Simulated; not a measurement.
# Al2Ru: elastic constants, part 3 of 3

This session takes Al2Ru and sets out to relax the cell, relax to small forces and stress and get the elastic tensor.

DFT PBE, scalar-relativistic, plane waves, PAW. Earlier steps stand in the parts before.

## Step 5: Elastic constants, atoms relaxed

Input file input.yaml:

```yaml
crystal:
  lattice:
    - [-1.5768817813, 1.5768817813, 4.231453334]
    - [1.5768817813, -1.5768817813, 4.231453334]
    - [1.5768817813, 1.5768817813, -4.231453334]
  atoms:
    - { symbol: Al, position: [0.6592209203, 0.6592209203, 0.0] }
    - { symbol: Al, position: [0.3407790797, 0.3407790797, 0.0] }
    - { symbol: Ru, position: [0.0, 0.0, 0.0] }
basis:
  ecutwfc: 420
kpoints:
  mp_grid: { grid: [18, 18, 18] }
hamiltonian:
  xc: pbe
scf:
  occupations: { method: fermi_dirac, width: 0.15 }
output:
  forces: true
  stress: true
  eigenvalues: true
elastic:
  mode: relaxed_ion
  amplitude: 0.005
  stencil: two_point
```

Command:

```sh
$ dft run input.yaml --threads 1 --pin off --max-ram 2560MiB --backend cpu --events-out ev --progress --plain --runs-dir out
```

What it wrote:

```text
Warning: RAYON_NUM_THREADS=1 ignored (pool sized by the plan → 1); use --threads N
band count auto-derived: 16 (N_el = 22.0; filled up to band 11; 15 by the electrons, moments and atoms)
Engine: dft, aarch64-unknown-linux-gnu
Pseudopotentials: kind: paw
Pseudopotential: Al, paw, valence charge 3, recommended cutoff 420 eV (normal), Al.paw
Pseudopotential: Ru, paw, valence charge 16, recommended cutoff 420 eV (normal), Ru.paw
Functional definition: PBE
  parameter kappa = 0.804
  parameter beta = 0.06672455060314922
  exchange = pbe_x(kappa = kappa, mu = beta*pi^2/3)
  correlation = pbe_c(beta = beta)
Crystal: 3 atoms, lattice volume = 42.087 Å³
Basis set: ecut = 420 eV, 795 PW (Γ), exchange–correlation on 72×72×72 points (8 copies of the dense FFT grid, shifted against one another)
Bands: 16, of which v1, the nominal top of the filled ones, is band 11 counted from 1 (10 counted from 0)
Symmetry: 16 space group operations
Space group: I4/mmm (ITA 139), of the structure as read, at distance tolerance 3.5e-5 Å
k-points: 480 of 5832
Non-local potential: Al, projectors of the file, l = 0: 2, l = 1: 2, l = 2: 1
Non-local potential: Ru, projectors of the file, l = 0: 3, l = 1: 2, l = 2: 2, l = 3: 1
PAW form: soft (Blöchl's): semilocal exchange-correlation on the pseudo side does not see the compensation charge
PAW one-centre angular grid: Al, 110 points (default); XC on 64 Gauss nodes
PAW one-centre angular grid: Ru, 590 points (default); XC on 64 Gauss nodes
Initial density: superposition of atomic densities (neutral atoms: chi_scale 0, normalization atom), corrected by the library's trained network
Initial wavefunctions: pseudopotential atomic-orbital guess
Functional: x = pbe(κ = 0.804, μ = 0.2195149727645171), c = pbe(β = 0.06672455060314922)
SCF iter   1: F=—  HF=-6955.697256 eV  |F-HF|=—  |Δ(HF+E_count)|=         —  Δρ=3.74e-3  dr2=7.89e-3  ethr=1.77e-3  ⟨swp⟩=5.1  Hψ=40266  notcnv=0
preconditioner: auto → Kerker (q_TF=auto, 2.449 Å⁻¹)  [metal: Δε(μ)=0.052 eV  Ē_g=7.864 eV  σ=0.150 eV  W_gap=0.09  n_scr=10 (ndim 8)  ℏωp=21.4 eV  f_vac=0.000  D(μ)=0.45/eV (n_scr^D=0)]
SCF iter   2: F=—  HF=-6955.696458 eV  |F-HF|=—  |Δ(HF+E_count)|=   7.98e-4  Δρ=2.05e-3  dr2=2.74e-3  ethr=3.58e-5  ⟨swp⟩=1.3  Hψ=11701  notcnv=0
SCF iter   3: F=—  HF=-6955.695944 eV  |F-HF|=—  |Δ(HF+E_count)|=   5.14e-4  Δρ=3.50e-4  dr2=5.61e-5  ethr=1.24e-5  ⟨swp⟩=2.0  Hψ=11328  notcnv=0
SCF iter   4: F=—  HF=-6955.695913 eV  |F-HF|=—  |Δ(HF+E_count)|=   3.03e-5  Δρ=5.69e-5  dr2=1.11e-6  ethr=2.55e-7  ⟨swp⟩=2.5  Hψ=11902  notcnv=0
SCF iter   5: F=—  HF=-6955.695913 eV  |F-HF|=—  |Δ(HF+E_count)|=   9.34e-8  Δρ=1.63e-5  dr2=9.09e-8  ethr=5.05e-9  ⟨swp⟩=2.3  Hψ=12229  notcnv=0
SCF iter   6: F=—  HF=-6955.695913 eV  |F-HF|=—  |Δ(HF+E_count)|=   7.38e-9  Δρ=4.12e-6  dr2=6.63e-9  ethr=4.13e-10  ⟨swp⟩=2.3  Hψ=12628  notcnv=0
SCF iter   7: F=—  HF=-6955.695913 eV  |F-HF|=—  |Δ(HF+E_count)|=  9.84e-10  Δρ=8.49e-7  dr2=2.48e-10  ethr=3.01e-11  ⟨swp⟩=2.5  Hψ=12390  notcnv=0
SCF iter   8: F=—  HF=-6955.695913 eV  |F-HF|=—  |Δ(HF+E_count)|=  7.73e-11  Δρ=1.40e-7  dr2=1.10e-11  ethr=1.13e-12  ⟨swp⟩=2.6  Hψ=12709  notcnv=0
SCF iter   9: F=—  HF=-6955.695913 eV  |F-HF|=—  |Δ(HF+E_count)|=  9.09e-13  Δρ=2.64e-8  dr2=3.16e-13  ethr=4.99e-14 (applied; sched 1.00e-12)  ⟨swp⟩=1.2  Hψ=8460  notcnv=0
SCF iter  10: F=-6955.695913 eV  HF=-6955.695913 eV  |F-HF|=9.09e-13  |Δ(HF+E_count)|=  9.09e-13  Δρ=2.54e-9  dr2=1.18e-15  ethr=1.00e-12  ⟨swp⟩=4.0  Hψ=23457  notcnv=0
the search or the solves at the SCF's close seem to have found levels that the self-consistency loop had missed (the run counts 1). By its estimate they hold under 1e-12 electrons; where the run keeps them, the occupations were computed again with them
SCF 1 converged in 10 iterations: F = -6955.695913 eV  dr2 = 1.18e-15
relax step   1: F+E_penalty+E_count = -6955.69591309 eV  Δ(F+E_penalty+E_count) = +0.000e0 eV  max|allowed force component| = 6.873e-4 eV/Å  Δτ_max = 0.0000 Å  (10 SCF iters, accepted)
[... from here on, the SCF cycles and remarks between the steps are left out ...]
relax step   2: F+E_penalty+E_count = -6955.69591312 eV  Δ(F+E_penalty+E_count) = -2.536e-8 eV  max|allowed force component| = 7.011e-5 eV/Å  Δτ_max = 0.0000 Å  (7 SCF iters, accepted)
relax step   3: F+E_penalty+E_count = -6955.69591312 eV  Δ(F+E_penalty+E_count) = -2.656e-10 eV  max|allowed force component| = 7.518e-9 eV/Å  Δτ_max = 0.0000 Å  (8 SCF iters, accepted)
relax step   1: F+E_penalty+E_count = -6955.69500076 eV  Δ(F+E_penalty+E_count) = +0.000e0 eV  max|allowed force component| = 4.387e-3 eV/Å  Δτ_max = 0.0000 Å  (10 SCF iters, accepted)
relax step   2: F+E_penalty+E_count = -6955.69500179 eV  Δ(F+E_penalty+E_count) = -1.034e-6 eV  max|allowed force component| = 4.396e-5 eV/Å  Δτ_max = 0.0002 Å  (6 SCF iters, accepted)
relax step   1: F+E_penalty+E_count = -6955.69502961 eV  Δ(F+E_penalty+E_count) = +0.000e0 eV  max|allowed force component| = 4.286e-3 eV/Å  Δτ_max = 0.0000 Å  (10 SCF iters, accepted)
relax step   2: F+E_penalty+E_count = -6955.69503061 eV  Δ(F+E_penalty+E_count) = -1.007e-6 eV  max|allowed force component| = 8.547e-5 eV/Å  Δτ_max = 0.0002 Å  (6 SCF iters, accepted)
relax step   3: F+E_penalty+E_count = -6955.69503061 eV  Δ(F+E_penalty+E_count) = -3.984e-10 eV  max|allowed force component| = 4.039e-8 eV/Å  Δτ_max = 0.0000 Å  (9 SCF iters, accepted)
relax step   1: F+E_penalty+E_count = -6955.69485335 eV  Δ(F+E_penalty+E_count) = +0.000e0 eV  max|allowed force component| = 5.639e-2 eV/Å  Δτ_max = 0.0000 Å  (10 SCF iters, accepted)
relax step   2: F+E_penalty+E_count = -6955.69502191 eV  Δ(F+E_penalty+E_count) = -1.686e-4 eV  max|allowed force component| = 1.247e-3 eV/Å  Δτ_max = 0.0031 Å  (8 SCF iters, accepted)
relax step   3: F+E_penalty+E_count = -6955.69502199 eV  Δ(F+E_penalty+E_count) = -8.274e-8 eV  max|allowed force component| = 3.556e-6 eV/Å  Δτ_max = 0.0001 Å  (10 SCF iters, accepted)
relax step   1: F+E_penalty+E_count = -6955.69487072 eV  Δ(F+E_penalty+E_count) = +0.000e0 eV  max|allowed force component| = 5.562e-2 eV/Å  Δτ_max = 0.0000 Å  (10 SCF iters, accepted)
relax step   2: F+E_penalty+E_count = -6955.69504216 eV  Δ(F+E_penalty+E_count) = -1.714e-4 eV  max|allowed force component| = 2.225e-3 eV/Å  Δτ_max = 0.0030 Å  (8 SCF iters, accepted)
relax step   3: F+E_penalty+E_count = -6955.69504244 eV  Δ(F+E_penalty+E_count) = -2.737e-7 eV  max|allowed force component| = 6.450e-6 eV/Å  Δτ_max = 0.0001 Å  (10 SCF iters, accepted)
relax step   1: F+E_penalty+E_count = -6955.69539405 eV  Δ(F+E_penalty+E_count) = +0.000e0 eV  max|allowed force component| = 9.890e-4 eV/Å  Δτ_max = 0.0000 Å  (9 SCF iters, accepted)
relax step   2: F+E_penalty+E_count = -6955.69539414 eV  Δ(F+E_penalty+E_count) = -8.715e-8 eV  max|allowed force component| = 3.035e-4 eV/Å  Δτ_max = 0.0001 Å  (10 SCF iters, accepted)
relax step   3: F+E_penalty+E_count = -6955.69539415 eV  Δ(F+E_penalty+E_count) = -9.086e-9 eV  max|allowed force component| = 2.059e-8 eV/Å  Δτ_max = 0.0000 Å  (11 SCF iters, accepted)
relax step   1: F+E_penalty+E_count = -6955.69539405 eV  Δ(F+E_penalty+E_count) = +0.000e0 eV  max|allowed force component| = 9.890e-4 eV/Å  Δτ_max = 0.0000 Å  (9 SCF iters, accepted)
relax step   2: F+E_penalty+E_count = -6955.69539415 eV  Δ(F+E_penalty+E_count) = -9.615e-8 eV  max|allowed force component| = 3.956e-5 eV/Å  Δτ_max = 0.0001 Å  (10 SCF iters, accepted)
relax step   1: F+E_penalty+E_count = -6955.69551725 eV  Δ(F+E_penalty+E_count) = +0.000e0 eV  max|allowed force component| = 5.410e-5 eV/Å  Δτ_max = 0.0000 Å  (9 SCF iters, accepted)
relax step   2: F+E_penalty+E_count = -6955.69551725 eV  Δ(F+E_penalty+E_count) = -1.601e-10 eV  max|allowed force component| = 1.669e-8 eV/Å  Δτ_max = 0.0000 Å  (9 SCF iters, accepted)
relax step   1: F+E_penalty+E_count = -6955.69551725 eV  Δ(F+E_penalty+E_count) = +0.000e0 eV  max|allowed force component| = 5.410e-5 eV/Å  Δτ_max = 0.0000 Å  (9 SCF iters, accepted)
relax step   2: F+E_penalty+E_count = -6955.69551725 eV  Δ(F+E_penalty+E_count) = -1.573e-10 eV  max|allowed force component| = 5.487e-6 eV/Å  Δτ_max = 0.0000 Å  (9 SCF iters, accepted)
iter 1 solved again at ethr=1.00e-12 eV; its pass at ethr=3.10e-3 eV (dr2=9.37e-11 eV) is discarded
SCF iter   1: F=—  HF=-6955.695531 eV  |F-HF|=—  |Δ(HF+E_count)|=         —  Δρ=5.16e-7  dr2=1.07e-10  ethr=1.00e-12  ⟨swp⟩=2.3  Hψ=76904  notcnv=0
SCF iter   2: F=—  HF=-6955.695517 eV  |F-HF|=—  |Δ(HF+E_count)|=   1.36e-5  Δρ=2.16e-7  dr2=1.62e-11  ethr=4.88e-13 (applied; sched 1.00e-12)  ⟨swp⟩=3.4  Hψ=25651  notcnv=0
SCF iter   3: F=—  HF=-6955.695517 eV  |F-HF|=—  |Δ(HF+E_count)|=  2.73e-12  Δρ=1.48e-7  dr2=7.83e-12  ethr=7.36e-14 (applied; sched 1.00e-12)  ⟨swp⟩=1.0  Hψ=13847  notcnv=0
SCF iter   4: F=—  HF=-6955.695517 eV  |F-HF|=—  |Δ(HF+E_count)|=  9.09e-13  Δρ=8.38e-8  dr2=2.76e-12  ethr=3.56e-14 (applied; sched 1.00e-12)  ⟨swp⟩=1.0  Hψ=13840  notcnv=0
SCF iter   5: F=—  HF=-6955.695517 eV  |F-HF|=—  |Δ(HF+E_count)|=  3.64e-12  Δρ=6.94e-8  dr2=1.93e-12  ethr=1.26e-14 (applied; sched 1.00e-12)  ⟨swp⟩=1.0  Hψ=13841  notcnv=0
SCF iter   6: F=—  HF=-6955.695517 eV  |F-HF|=—  |Δ(HF+E_count)|=  1.82e-12  Δρ=5.69e-8  dr2=1.30e-12  ethr=8.75e-15 (applied; sched 1.00e-12)  ⟨swp⟩=1.0  Hψ=13840  notcnv=0
SCF iter   7: F=—  HF=-6955.695517 eV  |F-HF|=—  |Δ(HF+E_count)|=  9.09e-13  Δρ=3.14e-8  dr2=3.99e-13  ethr=5.90e-15 (applied; sched 1.00e-12)  ⟨swp⟩=1.0  Hψ=13840  notcnv=0
SCF iter   8: F=—  HF=-6955.695517 eV  |F-HF|=—  |Δ(HF+E_count)|=  9.09e-13  Δρ=2.03e-8  dr2=1.70e-13  ethr=1.81e-15 (applied; sched 1.00e-12)  ⟨swp⟩=1.0  Hψ=13840  notcnv=0
SCF iter   9: F=—  HF=-6955.695517 eV  |F-HF|=—  |Δ(HF+E_count)|=    0.00e0  Δρ=1.74e-8  dr2=1.23e-13  ethr=7.73e-16 (applied; sched 1.00e-12)  ⟨swp⟩=1.0  Hψ=13843  notcnv=0
iter 10 did not close the SCF: its close was put off for the readings that it lacked (scf_convergence_deferred on its scf_iter line)
SCF iter  10: F=-6955.695517 eV  HF=-6955.695517 eV  |F-HF|=9.09e-13  |Δ(HF+E_count)|=    0.00e0  Δρ=7.51e-10  dr2=5.30e-17  ethr=5.60e-16 (applied; sched 1.00e-12)  ⟨swp⟩=2.2  Hψ=18756  notcnv=0
iter 11 did not close the SCF: its close was put off for the readings that it lacked (scf_convergence_deferred on its scf_iter line)
SCF iter  11: F=-6955.695517 eV  HF=-6955.695517 eV  |F-HF|=9.09e-13  |Δ(HF+E_count)|=  1.82e-12  Δρ=6.40e-10  dr2=3.48e-17  ethr=4.55e-16 (applied; sched 1.00e-12)  ⟨swp⟩=1.0  Hψ=13840  notcnv=0
iter 12 did not close the SCF: its close was put off for the readings that it lacked (scf_convergence_deferred on its scf_iter line)
SCF iter  12: F=-6955.695517 eV  HF=-6955.695517 eV  |F-HF|=2.73e-12  |Δ(HF+E_count)|=    0.00e0  Δρ=1.48e-10  dr2=2.48e-18  ethr=4.55e-16 (applied; sched 1.00e-12)  ⟨swp⟩=1.0  Hψ=13840  notcnv=0
iter 13 did not close the SCF: its close was put off for the readings that it lacked (scf_convergence_deferred on its scf_iter line)
SCF iter  13: F=-6955.695517 eV  HF=-6955.695517 eV  |F-HF|=1.82e-12  |Δ(HF+E_count)|=  1.82e-12  Δρ=4.23e-11  dr2=5.25e-19  ethr=4.55e-16 (applied; sched 1.00e-12)  ⟨swp⟩=1.0  Hψ=13840  notcnv=0
SCF iter  14: F=-6955.695517 eV  HF=-6955.695517 eV  |F-HF|=0.00e0  |Δ(HF+E_count)|=    0.00e0  Δρ=1.61e-11  dr2=4.11e-20  ethr=1.00e-12  ⟨swp⟩=1.3  Hψ=31407  notcnv=0
SCF 32 converged in 14 iterations: F = -6955.695517 eV  dr2 = 4.11e-20
SCF converged after 12 iterations
Free energy (F): -6955.695913 eV
Harris-Foulkes:  -6955.695913 eV  (|F-HF|=3.64e-12)
Internal energy: -6955.652642 eV  (E = F + TS)
E sigma→0 (E₀):  -6955.674278 eV
Entropy (-TS):   -0.043271 eV (-14.424 meV/atom)
Fermi energy:    13.626268 eV
--- Per-component energies (eV) ---
  E_band       = -150.985506
  E_kinetic    = 565.281900
  E_local      = -2160.426302  (includes V_loc(G=0)·N_el)
  E_nonlocal   = 363.907515
  E_hartree    = 805.170927
  E_xc         = -272.320920
  E_vxc        = -300.159229  (∫ρ·V_xc dr)
  E_paw        = -4396.246242  (= ΣΔE_a)
  E_vpaw       = -229.931067  (= ΣTr[D̂ρ^β])
  E_aug_tail   = -0.000178  (compensation charges beyond the density's cutoff)
  E_ewald      = -1861.019342
  E_smearing   = -0.043271  (= −TS)
  E_closure    = 0.000000  (closes the sum)
  Σ components = -6955.695913   (vs F -6955.695913, Δ=0.00e0)
--- Forces (eV/Å), atoms counted from 1 ---
  atom   1  Al     0.00000000     0.00000000    -0.00000000
  atom   2  Al    -0.00000000    -0.00000000     0.00000000
  atom   3  Ru     0.00000000     0.00000000    -0.00000000
  max |Σ_I F_I| component: 2.37e-30 eV/Å
--- Stress (GPa, compression-positive) ---
        0.002075      -0.000000       0.000000
       -0.000000       0.002075       0.000000
       -0.000000      -0.000000      -0.003588
  P = ⅓ Tr σ = 0.0002 GPa (0.002 kbar)
--- Band table (eV; the first three rows and the last of 480) ---
  k-point 0: bands = ["-58.8224", "-28.8427", "-28.8427", "-28.7701", "2.9655", "8.4648", "10.0784", "11.7687", "11.7687", "11.8396", "12.7693", "16.1209", "18.3788", "19.6896", "19.6896", "19.7944"]
  k-point 1: bands = ["-58.8220", "-28.8461", "-28.8458", "-28.7694", "3.0647", "8.5506", "10.1201", "11.2588", "11.6374", "12.4254", "12.6428", "16.0992", "17.9553", "19.0840", "19.5080", "19.5650"]
  k-point 2: bands = ["-58.8207", "-28.8557", "-28.8549", "-28.7674", "3.3591", "8.7970", "10.2467", "10.8159", "11.2824", "12.2803", "13.0720", "16.0543", "17.3772", "18.1203", "19.1511", "19.2008"]
  k-point 479: bands = ["-58.8224", "-28.8428", "-28.8428", "-28.7723", "4.7746", "5.4488", "9.9154", "11.2243", "12.2115", "12.2115", "12.7952", "16.7393", "16.7393", "19.9561", "20.2420", "21.9721"]
--- Elastic constants: 4 strain directions × 2 members + reference (group order 16) ---
  dense FFT box of the reference and of every strained cell: 36×36×36
  strains applied: 11, 33, 23, 12; error gains: componentwise 1.00 (the most a stress slope's error grows in a printed constant), spectral 1.41 (1 for all six strains in a standard setting)
  reference relaxed by the batch: 3 steps; max|allowed force component| 6.87e-4 eV/Å at the deck's positions, 7.52e-9 at the last accepted step, 1.40e-9 by the solve of record
  largest displacement 3.7e-5 Å; the constants are those of the deck's cell at these positions:
  atoms:
    - { symbol: Al, position: [0.6592253270315912, 0.6592253270315912, 2.206546692146737e-36] }
    - { symbol: Al, position: [0.3407746729684088, 0.3407746729684088, -2.1469102950616917e-36] }
    - { symbol: Ru, position: [2.6690055965667755e-22, 2.669005596566867e-22, -5.963639708504796e-38] }
  C = ∂σ_k/∂η_j (tension-positive GPa; Voigt order 11 22 33 23 13 12):
       273.615    118.440    110.720     -0.000      0.000     -0.000
       118.440    273.615    110.720     -0.000      0.000     -0.000
       110.728    110.728    268.198     -0.000      0.000     -0.000
         0.000      0.000     -0.000    157.868      0.000      0.000
         0.000      0.000      0.000      0.000    157.868      0.000
         0.000      0.000      0.000      0.000      0.000    120.850
  reference stress σ⁰ (GPa):     -0.002     -0.002      0.004      0.000     -0.000      0.000
  C* (energy form; C + prestress term) asymmetry max|C*_kj − C*_jk| = 1.446e-2 GPa — a small one proves nothing (zero by symmetry where the batch's group is 432, −43m or m−3m); a large one is finite-difference/SCF noise where every solve meets its electron count
  moduli (Voigt/Reuss/Hill, GPa): K = 166.13/166.05/166.09   G = 119.02/108.24/113.63   E = 277.58   ν = 0.221
  mechanically stable: yes (min eigenvalue of sym C = 120.85 GPa)
  the stresses are not corrected for the forces that the relaxations left standing (`elastic.f_tol`)
  strain η (Voigt 11):  stress-route row diagonal C_11 = 273.61 GPa, energy-path curvature d²(F+E_count+ΔE)/dδ²/Ω₀ = 273.59 GPa
         δ    σ_11 (GPa)             F (eV)   n_scf  n_hpsi   n_pw
    -5.000e-3      -1.3986       -6955.6950018      13  285150    858   relax 2 steps, max|allowed force component| 4.40e-5 eV/Å
     5.000e-3       1.3376       -6955.6950306      14  303341    858   relax 3 steps, max|allowed force component| 4.04e-8 eV/Å
  strain η (Voigt 33):  stress-route row diagonal C_33 = 268.20 GPa, energy-path curvature d²(F+E_count+ΔE)/dδ²/Ω₀ = 268.15 GPa
         δ    σ_33 (GPa)             F (eV)   n_scf  n_hpsi   n_pw
    -5.000e-3      -1.3728       -6955.6950220      13  160883    858   relax 3 steps, max|allowed force component| 3.56e-6 eV/Å
     5.000e-3       1.3092       -6955.6950424      14  166040    862   relax 3 steps, max|allowed force component| 6.45e-6 eV/Å
  strain η (Voigt 23):  stress-route row diagonal C_44 = 157.87 GPa, energy-path curvature d²(F+E_count+ΔE)/dδ²/Ω₀ = 157.88 GPa
         δ    σ_23 (GPa)             F (eV)   n_scf  n_hpsi   n_pw
    -5.000e-3      -0.7893       -6955.6953942      14  544289    858   relax 3 steps, max|allowed force component| 2.06e-8 eV/Å
     5.000e-3       0.7893       -6955.6953942      14  544258    858   relax 2 steps, max|allowed force component| 3.96e-5 eV/Å
  strain η (Voigt 12):  stress-route row diagonal C_66 = 120.85 GPa, energy-path curvature d²(F+E_count+ΔE)/dδ²/Ω₀ = 120.86 GPa
         δ    σ_12 (GPa)             F (eV)   n_scf  n_hpsi   n_pw
    -5.000e-3      -0.6043       -6955.6955173      14  303340    858   relax 2 steps, max|allowed force component| 1.67e-8 eV/Å
     5.000e-3       0.6043       -6955.6955173      14  303523    858   relax 2 steps, max|allowed force component| 5.49e-6 eV/Å
```

It took 32 min on 1 thread of Arm Neoverse N1, shared host; peak memory 1.2 GiB.

What follows for a polycrystal (Hill averages; density 6.117 g/cm³):

| quantity | value |
| --- | --- |
| bulk modulus B | 166.1 GPa |
| shear modulus G | 113.6 GPa |
| B/G | 1.46 |
| universal anisotropy index | 0.50 |
| sound speeds v_l, v_t | 7206, 4310 m/s |
| Debye temperature Θ | 589 K |

Young's modulus by Cartesian direction:

| direction | E (GPa) |
| --- | --- |
| (1, 0, 0) | 205 |
| (0, 1, 0) | 205 |
| (0, 0, 1) | 206 |
| (1, 1, 0) | 268 |
| (1, 0, 1) | 300 |
| (0, 1, 1) | 300 |
| (1, 1, 1) | 334 |

## Step 6: What came out

The summary covers parts 1 to 3. Changes of volume or cell count from the first structure of part 1.

| quantity | value |
| --- | --- |
| relaxed cell (conventional) | a = 3.154 Å, b = 3.154 Å, c = 8.463 Å, α = 90.00°, β = 90.00°, γ = 90.00° |
| space group (0.01 Å) | I4/mmm (No. 139) |
| volume | 14.03 Å³/atom |
| formation energy (elements from runs with the same settings, not shown) | -0.66 eV/atom |
| C11, C12, C44 (relaxed-ion) | 274, 118, 158 GPa |
| C33, C13, C66 (relaxed-ion) | 268, 111, 121 GPa |
| B, G, E (Hill) (relaxed-ion) | 166, 114, 278 GPa |
| Poisson ratio (relaxed-ion) | 0.22 |
| Debye temperature | 589 K |

What this shows: Relaxation raised the volume by 2.4 %. The tensor is positive definite (least eigenvalue 121 GPa), so the crystal resists every homogeneous strain. B/G = 1.46 lies under 1.75, which by Pugh's rule of thumb suggests brittle behaviour; Young's modulus ranges from about 205 to 335 GPa with direction.
